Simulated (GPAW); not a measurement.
Crystal: Sn2Pt.

```
Pt Sn
1.0
     0.00000    3.21250    3.21250
     3.21250    0.00000    3.21250
     3.21250    3.21250    0.00000
Pt Sn
1 2
Direct
  0.00000 0.00000 0.00000
  0.75000 0.75000 0.75000
  0.25000 0.25000 0.25000
```

Base run:

```yaml
Program: GPAW 26.7.0
Functional: LDA
Potentials_or_basis: the program's PAW data sets (release 1.2.1) made for this functional
Cutoff: 600 eV
Basis: pw
k_mesh: 7 × 7 × 7
Occupations: fermi-dirac, width 0.05 eV
Spin: no spin polarisation
```

Its results: pressure -1.4 GPa.

Task: The run is repeated on the same cell with these changes: functional from LDA to PBEsol; potentials or basis from the program's PAW data sets (release 1.2.1) made for this functional to PAW data sets generated in the run's folder for this functional. What comes out?

Result: Pressure 1.3 GPa.

Not every run made on this cell is shown here.

Wall-clock times with 3 atoms in the input: LDA single point, 20 s on one thread of AMD EPYC 9R45 (Zen 5); PBEsol band structure, 2.5 min on one thread of Arm Neoverse V2. This isn't a like-for-like benchmark. The hosts were shared, so the times are rough.
